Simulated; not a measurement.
## Band structure of NaCl

```
Na Cl
1.0
     0.00000    2.83175    2.83175
     2.83175    0.00000    2.83175
     2.83175    2.83175    0.00000
Na Cl
1 1
Direct
  0.00000 0.00000 0.00000
  0.50000 0.50000 0.50000
```

Atoms are numbered in the order listed.

The structure is an experimental refinement, used without relaxation. It was measured hot, at 423 K.

Theory: DFT, PBE, all-electron LAPW, scalar-relativistic.

Numerical set-up: a Γ-centred 7×7×7 k mesh, Fermi–Dirac smearing of 0.03 eV, basis error target 0.25 meV/atom, no spin polarisation.

Points in fractions of the reciprocal vectors of this cell: Γ (0, 0, 0), X (0.5, 0, 0.5), U (0.625, 0.25, 0.625), K (0.375, 0.375, 0.75), L (0.5, 0.5, 0.5), W (0.5, 0.25, 0.75). The path joins them by straight lines in the order Γ–X–U–K–Γ–L–W–X; legs that retrace an earlier one aren't tabulated. Energies are in eV from the top of the valence band.

**Question.** List the levels at U between -5 and 5 eV.

**Answer.** -1.38, -1.09, -0.48.

**Question.** List the levels at W between -5 and 5 eV.

**Answer.** -1.16 (×2), -0.74.

**Question.** List the levels at X between -5 and 5 eV.

**Answer.** -1.63, -0.58 (×2).

**Question.** What is the band gap?

**Answer.** 5.06 eV, direct at Γ.

Cost: the run behind this (2 atoms in its input) took 6.7 s (wall time) on one thread (processor not recorded). The command was `dft run input.yaml --threads 1 --pin off --max-ram 2048MiB --backend cpu --events-out ev --progress --plain --runs-dir out`. The program was a development build.
